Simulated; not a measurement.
**Ta2CS2: properties at the relaxed cell**

One table from this session's results is given with a row withheld; the runs are named, their logs left out.

Method: DFT r2SCAN, scalar-relativistic, plane waves, PAW.

## The system as given

Symmetry: P-3m1, No. 164, trigonal system. The conventional cell has a = 3.286 Å, b = 3.286 Å, c = 8.866 Å, α = 90.00°, β = 90.00°, γ = 120.00°. Ta (site symmetry 3m) is surrounded by 3 C at 2.23 Å and 3 S at 2.48 Å. Around C (site symmetry -3m) lie 6 Ta at 2.23 Å. S (site symmetry 3m) is surrounded by 3 Ta at 2.48 Å.

Structure file:

```
CELL_PARAMETERS angstrom
3.28567 0.00000 0.00000
-1.64283 2.84547 0.00000
0.00000 0.00000 8.86566
ATOMIC_POSITIONS crystal
Ta 0.66667 0.33333 0.86684
Ta 0.33333 0.66667 0.13316
C 0.00000 0.00000 0.00000
S 0.33333 0.66667 0.68602
S 0.66667 0.33333 0.31398
```

It goes back to an entry of the Materials Project, which need not be the stable form.

It is the result of an earlier relaxation at this level (volume 16.58 Å³/atom; gap on the mesh: none (metal)).

Set-up of the first run:

input.yaml

```yaml
crystal:
  lattice:
    - [3.2524742207, 0.0, 0.0]
    - [-1.6262371103, 2.8167253003, 0.0]
    - [0.0, 0.0, 8.776105969]
  atoms:
    - { symbol: Ta, position: [0.6666666667, 0.3333333333, 0.8668410424] }
    - { symbol: Ta, position: [0.3333333333, 0.6666666667, 0.1331589576] }
    - { symbol: C, position: [0.0, 0.0, 0.0] }
    - { symbol: S, position: [0.3333333333, 0.6666666667, 0.6860154786] }
    - { symbol: S, position: [0.6666666667, 0.3333333333, 0.3139845214] }
basis:
  ecutwfc: 500
kpoints:
  mp_grid: { grid: [12, 12, 4] }
hamiltonian:
  xc: r2scan
scf:
  occupations: { method: gaussian, width: 0.1 }
output:
  forces: true
  stress: true
  eigenvalues: true
relax:
  adjacent_minimum: "off"
  f_tol: 0.01
  max_steps: 30
  cell: { stress_tol: 0.1, fix: [volume] }
```

Among the steps run: The cell scaled to 0.97 of its volume; Point at V/V0 = 1.03; Point at V/V0 = 0.94; The cell scaled to 1.06 of its volume.

One of the session's tables, all rows but one given; the rest of the session is left out.

It belongs to the step «Fit of the equation of state». 

```
volume (Å³/atom)  energy above the lowest point (meV/atom)  pressure (GPa)
          15.583                                       8.6            3.43
          16.080                                       1.7            1.32
          16.577                                       0.0            0.02
          17.075                                         ?               ?
          17.572                                       3.0           -0.66
```

Q: Estimate the row for volume (Å³/atom) = 17.075 from the others.

Worked estimate for «energy above the lowest point (meV/atom)». A straight line through the neighbours (16.577, 0.0) and (17.572, 3.0) gives 0.0 + (3.0 − 0.0) × (17.075 − 16.577) / (17.572 − 16.577) = 1.5; a parabola fitted to 3 rows on both sides gives 0.4.

As computed: energy above the lowest point (meV/atom): 1.0; pressure (GPa): -0.54. In «energy above the lowest point (meV/atom)» the line misses by +0.5 and the parabola by -0.6.

Caveats from the session: Layers here are held mostly by dispersion, which this level lacks, so their spacing and the stiffness across them are unreliable there.

Wall times with 5 atoms in the input, where recorded: r2SCAN cell relaxation, 1.8 min; r2SCAN fixed-volume relaxation (4 runs), 2 to 2.6 min each. They ran on one thread (processor not recorded). Each time covers all that its run computed. The program was a development build.
